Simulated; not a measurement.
**MnGa4: how settings move the results**

The task here is to estimate one member of a computed series from the others.

Method: DFT PBEsol, scalar-relativistic, plane waves, PAW.

1 further run of the same task is left out (set aside as unsound or not needed). Runs told in other sessions of the task aren't counted.

**The starting structure**

It takes space group Im-3m (No. 229, cubic). Conventional cell: a = 5.544 Å, b = 5.544 Å, c = 5.544 Å, α = 90.00°, β = 90.00°, γ = 90.00°. Mn (site symmetry m-3m) has 8 Ga at 2.40 Å in its first shell of neighbours. Around Ga (site symmetry -3m) lie 2 Mn at 2.40 Å.

Coordinates:

```xyz
5
Lattice="-2.7719 2.7719 2.7719 2.7719 -2.7719 2.7719 2.7719 2.7719 -2.7719" Properties=species:S:1:pos:R:3 pbc="T T T"
Mn    0.0000    0.0000    0.0000
Ga    1.3859    1.3859   -1.3859
Ga    1.3859   -1.3859    1.3859
Ga   -1.3859    1.3859    1.3859
Ga    1.3859    1.3859    1.3859
```

The structure comes from the Materials Project (structure only); it is used as listed.

**The base run, which the others are set against**

File input.yaml:

```yaml
crystal:
  lattice:
    - [-2.77186439, 2.77186439, 2.77186439]
    - [2.77186439, -2.77186439, 2.77186439]
    - [2.77186439, 2.77186439, -2.77186439]
  atoms:
    - { symbol: Mn, position: [0.0, 0.0, 0.0], spin: 0.59 }
    - { symbol: Ga, position: [0.0, 0.0, 0.5] }
    - { symbol: Ga, position: [0.0, 0.5, 0.0] }
    - { symbol: Ga, position: [0.5, 0.0, 0.0] }
    - { symbol: Ga, position: [0.5, 0.5, 0.5] }
basis:
  ecutwfc: 420
kpoints:
  mp_grid: { grid: [10, 10, 10] }
hamiltonian:
  xc: pbesol
scf:
  occupations: { method: gaussian, width: 0.1 }
output:
  forces: true
  stress: true
  eigenvalues: true
  populations: true
  write_density: true
  write_potential: true
  elf: true
  volumetric_format: npy
magnetization:
  spin_polarized: true
```

Its results, from an earlier run: -3768.5026 eV/atom at zero smearing, pressure -1.85 GPa, largest force 0.000 eV/Å, no gap on the mesh, site moments Mn +0.59 μB, in 12 SCF cycles and 21 s.

Set-up of the first run:

File input.yaml:

```yaml
crystal:
  lattice:
    - [-2.77186439, 2.77186439, 2.77186439]
    - [2.77186439, -2.77186439, 2.77186439]
    - [2.77186439, 2.77186439, -2.77186439]
  atoms:
    - { symbol: Mn, position: [0.0, 0.0, 0.0], spin: 0.65 }
    - { symbol: Ga, position: [0.0, 0.0, 0.5] }
    - { symbol: Ga, position: [0.0, 0.5, 0.0] }
    - { symbol: Ga, position: [0.5, 0.0, 0.0] }
    - { symbol: Ga, position: [0.5, 0.5, 0.5] }
basis:
  ecutwfc: 150
kpoints:
  mp_grid: { grid: [10, 10, 10] }
hamiltonian:
  xc: pbesol
scf:
  occupations: { method: gaussian, width: 0.1 }
output:
  forces: true
  stress: true
  eigenvalues: true
  populations: true
magnetization:
  spin_polarized: true
```

Run with:

```console
$ dft run input.yaml --threads 1 --pin off --max-ram 2560MiB --backend cpu --events-out ev --progress --plain --runs-dir out
```

Among the steps run: Plane-wave cutoff set to 150 eV; Plane-wave cutoff set to 200 eV; Plane-wave cutoff set to 250 eV; Plane-wave cutoff: 300 eV; Plane-wave cutoff set to 350 eV; Plane-wave cutoff set to 380 eV; Plane-wave cutoff set to 460 eV; Plane-wave cutoff set to 520 eV; Plane-wave cutoff set to 600 eV; Plane-wave cutoff: 700 eV; Plane-wave cutoff set to 850 eV.

One table of the session follows, with a row left open; its other results are not shown here.

| cutoff (eV) | ΔE (meV/atom) | pressure (GPa) | cell moment (μB) |
| --- | --- | --- | --- |
| 150 | 40591 | 5.02 | 0.00 |
| 200 | 8368 | -3.64 | 0.65 |
| 250 | 1328 | 0.03 | 0.57 |
| 300 | 139 | -1.33 | 0.55 |
| 350 | 8.80 | -1.72 | 0.55 |
| 380 | ? | ? | ? |
| 420 | 1.31 | -1.85 | 0.55 |
| 460 | 0.72 | -1.85 | 0.55 |
| 520 | 0.30 | -1.84 | 0.55 |
| 600 | 0.20 | -1.84 | 0.55 |
| 700 | 0.06 | -1.84 | 0.55 |
| 850 | 0.00 | -1.85 | 0.55 |

**Question.** Estimate the row for cutoff (eV) = 380.

Worked estimate for «ΔE (meV/atom)». A straight line through the neighbours (350, 8.80) and (420, 1.31) gives 8.80 + (1.31 − 8.80) × (380 − 350) / (420 − 350) = 5.59; a parabola fitted to 4 rows on both sides gives -7.82.

**Answer.** ΔE (meV/atom): 2.31; pressure (GPa): -1.83; cell moment (μB): 0.55. In «ΔE (meV/atom)» the line misses by +3.28 and the parabola by -10.13. Between these rows the values bend or scatter more than so simple an estimate can follow.

To keep in mind: Warnings in the runs' records: cutoff below recommended, seeded moment not kept.

Timing: 12 of the runs behind this (PBEsol single point; inputs of 5 atoms) took 7.9 to 62 s of wall time each (median 24 s), on one thread of Intel Xeon Platinum 8375C (Ice Lake) or Intel Xeon Platinum 8488C (Sapphire Rapids). The hosts were shared with other jobs. The program was a development build.
